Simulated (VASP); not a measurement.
# Response to an epitaxial strain in VASP: time against cutoff ENCUT (eV)

VASP 6.6.1. In each row only this setting changes. Both runs of a row used the same kind of processor and as many cores (4) on a shared host; rows can differ in both.

| Material | Functional | Atoms | Cutoff ENCUT (eV), loosest | Time (s) | Cutoff ENCUT (eV), tightest | Time (s) | Ratio |
|---|---|---|---|---|---|---|---|
| BN (P6_3mc) | PBE | 4 | 350 | 36 | 700 | 53 | 1.5 |
| MgS (P6_3mc) | PBE | 4 | 250 | 146 | 450 | 178 | 1.2 |
| SiC (F-43m) | PBE | 8 | 350 | 106 | 700 | 185 | 1.7 |
| KMgF₃ (Pm-3m) | RPBE | 5 | 350 | 80 | 700 | 190 | 2.4 |
| CdS (P6_3mc) | RPBE | 4 | 250 | 120 | 500 | 211 | 1.8 |
| AgI (P6_3mc) | PBE | 4 | 200 | 203 | 450 | 281 | 1.4 |
| BaTe (Fm-3m) | PBE | 8 | 200 | 222 | 350 | 514 | 2.3 |
| NaI (Fm-3m) | PBE | 8 | 250 | 357 | 450 | 527 | 1.5 |
| TiO₂ (P4_2/mnm) | PBE | 6 | 350 | 403 | 700 | 940 | 2.3 |

The tightest run takes 1.2 to 2.4 times as long as the loosest, 1.7 times in the median. These times include fixed costs, such as the start and steps that the setting doesn't touch.
